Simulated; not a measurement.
Barrier of one jump, C in Al

The calculation used DFT PBE, scalar-relativistic, plane waves, PAW. Settings: 420 eV cutoff, 3×3×3 k-mesh, Gaussian smearing of 0.10 eV, no spin polarisation.

Host crystal, relaxed:

```
Al
1.0
     0.00000    2.02081    2.02081
     2.02081    0.00000    2.02081
     2.02081    2.02081    0.00000
Al
1
Cartesian
  0.0000 0.0000 0.0000
```

In a supercell of 27 host sites, interstitial C hops to an equivalent place, moving 2.86 Å between the relaxed ends. Climbing-image nudged elastic band at fixed cell with images 0 (start) to 4 (end), the path measured over all atoms, converged to 0.05 eV/Å; the order of the saddle wasn't checked, and the small cell leaves errors of about a tenth of an eV.

Supercell rows in host cell vectors: 0 0 -3; 0 -3 0; -3 0 0. C was set at (0.500, 0.500, 0.500) of the host cell.

At the relaxed start C has 6 Al at 2.07 Å.

What barrier does the band give, and what surrounds the atom at the top?

0.86 eV at image 2, where C has 2 Al at 1.88 Å, 2 Al at 2.14 Å, 1 Al at 2.40 Å, 1 Al at 2.41 Å, 2 Al at 3.12 Å.

Cost: 1 run of about 21 core-minutes, on Arm Neoverse V1 (shared hosts).